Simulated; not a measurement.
## Candidate structures of LaN

All numbers below come from DFT, r2SCAN, all-electron LAPW, scalar-relativistic.

Each cell is taken as listed (from a database or a relaxation; residual pressures are under 0.6 GPa and forces under 0.08 eV/Å), on meshes of about 0.2 Å⁻¹ spacing; energies are extrapolated to zero smearing, with no zero-point or thermal terms. Other structures, the observed one among them, may be missing from this set and lie lower. No run is spin-polarised.

Spin–orbit coupling is left out, though it moves levels of the heavy atoms by tenths of an eV or more.

Question: Order the structures by energy per atom, lowest first, and give the differences.
A.
```cif
data_structure
_symmetry_space_group_name_H-M 'F-43m'
_symmetry_Int_Tables_number 216
_cell_length_a 5.6129
_cell_length_b 5.6129
_cell_length_c 5.6129
_cell_angle_alpha 90.000
_cell_angle_beta 90.000
_cell_angle_gamma 90.000
_cell_volume 176.83
loop_
_atom_site_label
_atom_site_type_symbol
_atom_site_symmetry_multiplicity
_atom_site_Wyckoff_symbol
_atom_site_fract_x
_atom_site_fract_y
_atom_site_fract_z
_atom_site_occupancy
La1 La 4 a 0.00000 0.00000 0.00000 1
N1 N 4 d 0.25000 0.25000 0.75000 1
```
(zincblende type, relaxed by us; 11×11×11 mesh on the primitive cell, smearing 0.05 eV, P = -0.3 GPa)
B.
```
La N
1.0
     0.00000    2.65030    2.65030
     2.65030    0.00000    2.65030
     2.65030    2.65030    0.00000
La N
1 1
Direct
  0.00000 0.00000 0.00000
  0.50000 0.50000 0.50000
```
(MP-relaxed cell mp-256; 12×12×12 mesh on the primitive cell, smearing 0.05 eV, P = 0.4 GPa)

Answer: B (0 meV/atom), A (81 meV/atom).

Time and hardware: of two timed runs behind this (inputs of 2 atoms), the shorter needed 20 s of wall time and the longer 33 s, on one thread (processor not recorded). Launch command: `dft run input.yaml --threads 1 --pin off --max-ram 2048MiB --backend cpu --events-out ev --progress --plain --runs-dir out`. The program was a development build.
